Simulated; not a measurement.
Crystal: ZnCdSeS.

```
Cd Se Zn S
1.0
     4.10752    0.00000    0.00000
    -2.05376    3.55722    0.00000
     0.00000    0.00000    6.82765
Cd Se Zn S
1 1 1 1
Direct
  0.00000 0.00000 0.51697
  0.33333 0.66667 0.35357
  0.33333 0.66667 0.98950
  0.00000 0.00000 0.89196
```

The cell comes from a database or a generator and needn't be the stable form of this composition.

* Program: an electronic-structure code
* Task: single point
* Functional: PBE
* Potentials or basis: all-electron LAPW, scalar-relativistic
* Cutoff: 301 eV (chosen from the basis error)
* Basis error allowed: 0.001 eV/atom
* k mesh: 8 × 8 × 4
* Occupations: fermi-dirac, width 0.05 eV
* Spin: no spin polarisation

On this cell: pressure -0.4 GPa; largest force 0.036 eV/Å; band gap on the k mesh 0.58 eV, direct.

The same run follows on a disturbed copy (atoms moved at random, drawn with an rms of 0.05 Å):

```xyz
4
Lattice="4.1075 0.0000 0.0000 -2.0538 3.5572 0.0000 0.0000 0.0000 6.8276" Properties=species:S:1:pos:R:3 pbc="T T T"
Cd   -0.0179   -0.0087    3.5208
Se    0.0456    2.3315    2.3872
Zn   -0.0109    2.3844    6.7492
S     0.0146    0.0366    6.0777
```

Q: What changes?

A: The energy moves by +4.0 meV/atom; pressure -0.4 GPa; largest force 0.357 eV/Å; band gap on the k mesh 0.56 eV, direct.

Forces on the atoms (eV/Å):
```
Cd   0.278 -0.126 -0.023
Se  -0.297  0.173  0.098
Zn   0.078  0.062 -0.033
S   -0.059 -0.109 -0.043
```

Stress tensor (GPa, compression positive):
```
-0.99  0.60  0.46
 0.60 -0.09 -0.13
 0.46 -0.13 -0.11
```

Of two timed runs behind this (PBE single point; inputs of 4 atoms), the shorter needed 62 s of wall time and the longer 3.9 min, on 2 threads of Arm Neoverse V1. Launch command: `dft run input.yaml --threads 2 --pin off --max-ram 6144MiB --backend cpu --events-out ev --progress --plain --runs-dir out`. The hosts were shared with other jobs. The program was a development build.
